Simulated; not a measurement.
## AlCu: the effect of target pressure

Crystal: AlCu.

```xyz
2
Lattice="2.9975 0.0000 0.0000 0.0000 2.9975 0.0000 0.0000 0.0000 2.9975" Properties=species:S:1:pos:R:3 pbc="T T T"
Cu    1.4988    1.4988    1.4988
Al    0.0000    0.0000    0.0000
```

The cell comes from a database or a generator and needn't be the stable form of this composition.

Alike in all runs:

- Program: an electronic-structure code
- Task: relaxation of cell and atoms
- Functional: PBEsol
- Potentials or basis: built-in PAW
- Cutoff: 420 eV (not typed: the program's choice for these potentials)
- k mesh: 9 × 9 × 9
- Occupations: fermi-dirac, width 0.05 eV
- Spin: no spin polarisation

Each run relaxes the cell or the atoms first.

| target pressure | relaxed volume (Å³/atom) |
| --- | --- |
| 0 GPa | 12.93 |
| 2 GPa | ? |
| 5 GPa | 12.47 |
| 10 GPa | 12.09 |
| 20 GPa | 11.49 |
| 30 GPa | 11.01 |

**Question.** What does the run with target pressure 2 GPa give?

**Answer.** Relaxed volume 12.74 Å³/atom.

Worked out: In Murnaghan's law V^(-B') rises as a straight line in P. The other rows fit best with B' = 4.3, V0 = 12.93 Å³/atom and B0 = 130 GPa, which gives 12.73 Å³/atom at 2 GPa, against the run's 12.74.

Caveats: the plane-wave basis is chosen anew once the cell has moved, so the energies of steps on either side of that aren't comparable; the PAW data sets come from PBE, with cores solved anew for the run's functional, which leaves a small shift of forces and pressure; the volume moved by over 15 % (some runs).

Cost: 6 timed runs behind this (PBEsol cell relaxation; inputs of 2 atoms) needed 3.6 to 4.4 s of wall time each (median 3.7 s), on 2 threads of Arm Neoverse V1. Launch command: `dft run input.yaml --threads 2 --pin off --max-ram 5632MiB --backend cpu --events-out ev --progress --plain --runs-dir out`. The hosts were shared, so the times are rough. The program was a development build.
